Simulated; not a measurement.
# A sheet of GeS under strain

A free-standing layer, 4 atoms in a cell of 3.689 × 4.279 Å at 90° (Pmn2_1), 2.55 Å between its outer nuclei. The program: PBE+D3(BJ), PAW, 420 eV, 8×6×1 mesh. It is strained by x per cent equally along both axes, atoms relaxed; y is the tensile stress along x per length. The small cell can't ripple, as a free sheet would under compression.

| x (%) | y (N/m) |
| --- | --- |
| -4.0 | -3.99 |
| -2.0 | -1.97 |
| 0.0 | -0.01 |
| 2.0 | 1.39 |
| 4.0 | ? |
| 7.0 | 3.28 |

Q: Fit y = c1 x + c2 x² to the other rows, give the stiffness, and predict the missing row.

A: Least squares on the rows shown. y = 0.8133 x − 0.04922 x². The stiffness C11 + C12 is 100 c1 = 81 N/m. At x = 4.0 the fit asked for gives 2.47 N/m. The run gave 2.36 N/m, so the fit is 0.11 N/m too high, within twice the rms miss on the fitted rows (0.07 N/m).

Time and hardware: 7 of the runs behind this (inputs of 4 to 8 atoms) took 51 s to 2.9 min of wall time each (median 83 s), on 2 threads of Arm Neoverse V1. The hosts were shared with other jobs. The program was a development build.
